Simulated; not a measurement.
PdRh:

```xyz
2
Lattice="1.3792 0.7963 4.4952 -1.3792 0.7963 4.4952 0.0000 -1.5926 4.4952" Properties=species:S:1:pos:R:3 pbc="T T T"
Pd    0.0000    0.0000    0.0000
Rh    0.0000    0.0000    6.7429
```

The cell comes from a database or a generator and needn't be the stable form of this composition.

Base run:

```yaml
Program: an electronic-structure code
Functional: PBEsol
Potentials_or_basis: all-electron LAPW, inner shells corrected to Dirac's equation
Cutoff: 265 eV
Density_cutoff: 1061 eV
Basis_error_allowed: 0.001 eV/atom
k_mesh: 11 × 11 × 11
Occupations: fermi-dirac, width 0.05 eV
Spin: no spin polarisation
```

Its results: pressure -11.7 GPa.

Task: After a change of settings the same cell gave: pressure -17.3 GPa. Which change was it?
A. potentials or basis from all-electron LAPW, inner shells corrected to Dirac's equation to all-electron LAPW, non-relativistic
B. functional from PBEsol to LDA; potentials or basis from all-electron LAPW, inner shells corrected to Dirac's equation to all-electron LAPW, scalar-relativistic
C. potentials or basis from all-electron LAPW, inner shells corrected to Dirac's equation to all-electron LAPW, scalar-relativistic
D. potentials or basis from all-electron LAPW, inner shells corrected to Dirac's equation to all-electron PAW datasets made for the crystal

Result: B.

Not every run made on this cell is shown here.

Wall times with 2 atoms in the input: PBEsol single point, 48 s on one thread of AMD EPYC 7R43 (Zen 3); LDA band structure, 70 s on one thread of Arm Neoverse V1; PBEsol band structure (4 runs), 77 s to 2.6 min each on one thread of Intel Xeon at 2.5 GHz (Skylake/Cascade Lake). Each time covers all that its run computed. The hosts were shared with other jobs. The program was a development build.
